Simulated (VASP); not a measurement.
## SbAs: single point with PBE

SbAs:

```
Sb As
1.0
     2.05425    1.18602    3.46784
    -2.05425    1.18602    3.46784
     0.00000   -2.37205    3.46784
Sb As
1 1
Direct
  0.50000 0.50000 0.50000
  0.00000 0.00000 0.00000
```

Measurements of this composition are mostly on another form, of space group No. 160.

The cell isn't the ideal one: z stretched by -4 % at fixed volume.

```yaml
Program: VASP 6.6.1
Task: single point
Functional: PBE
Potentials_or_basis: VASP PAW PBE potentials, release 64 (Sb, As)
Cutoff: 520 eV
k_mesh: 11 × 11 × 11
Occupations: fermi-dirac, width 0.05 eV
Spin: no spin polarisation
```

The pressure is -0.9 GPa. The band gap on the k mesh is none (metal or under the smearing width).

Stress tensor (GPa, compression positive):
```
-0.49  0.00  0.00
 0.00 -0.49  0.00
 0.00  0.00 -1.75
```

Levels at points of the mesh, in eV from the Fermi level:
| k point | band 3 | band 4 | band 5 | band 6 | band 7 | band 8 |
| --- | --- | --- | --- | --- | --- | --- |
| (0.00, 0.00, 0.00) | -1.96 | -1.56 | -1.56 | 3.60 | 3.60 | 3.76 |

It took 47 s on 1 thread of AMD EPYC 9R45 (Zen 5), with other jobs on the host, peak memory 0.21 GiB.

The run has no spin-orbit coupling, so splittings on Sb are missing.
